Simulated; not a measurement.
**What a change of settings does: NbB₂**

First run: DFT, PBE, all-electron LAPW, scalar-relativistic.

Command: `dft run input.yaml --threads 1 --pin off --max-ram 3072MiB --backend cpu --events-out ev --progress --plain --runs-dir out` It took 37 s on 1 thread of Arm Neoverse V1, with other jobs on the host, peak memory 0.49 GiB.

```yaml
crystal:
  lattice:
    - [2.292273625, 0.0, 0.0]
    - [-1.1461368125, 1.9851671917, 0.0]
    - [0.0, 0.0, 2.4647690831]
  atoms:
    - { symbol: Nb, position: [0.0, 0.0, 0.0] }
    - { symbol: B, position: [0.3333333333, 0.6666666667, 0.5] }
    - { symbol: B, position: [0.6666666667, 0.3333333333, 0.5] }
kpoints:
  mp_grid: { grid: [13, 13, 11] }
  band_path:
    path:
      - [0.0, 0.0, 0.0]
      - [0.5, 0.0, 0.0]
      - [0.3333333333, 0.3333333333, 0.0]
      - [0.0, 0.0, 0.0]
      - [0.0, 0.0, 0.5]
      - [0.5, 0.0, 0.5]
      - [0.3333333333, 0.3333333333, 0.5]
      - [0.0, 0.0, 0.5]
      - [0.5, 0.0, 0.5]
    npoints: 6
scf:
  occupations: { method: fermi_dirac, width: 0.05 }
hamiltonian:
  xc: pbe
  pseudopotentials: { kind: all_electron, lapw: { basis_error: 0.001 } }
output:
  forces: true
  stress: true
  eigenvalues: true
  populations: true
```

The base volume is that of a database entry, so it needn't be at zero pressure; the structure needn't be the stable phase, at rest or compressed.

This run: volume at 0.4 of the series' base cell.

It converges in 7 SCF iterations at a pressure of 1463 GPa.

The input is then changed:

```diff
   occupations: { method: fermi_dirac, width: 0.05 }
+  mixing: { preconditioner: none }
 hamiltonian:
   pseudopotentials: { kind: all_electron, lapw: { basis_error: 0.001 } }
+  hubbard: { sites: [{ species: Nb, l: d, u_eff: 4.0 }], double_counting: amf }
 output:
```

Problem. Predict the outcome of the changed run.

Solution. It converges in 7 SCF iterations at a pressure of 1464 GPa. More than one line changes, and not each need have an effect.
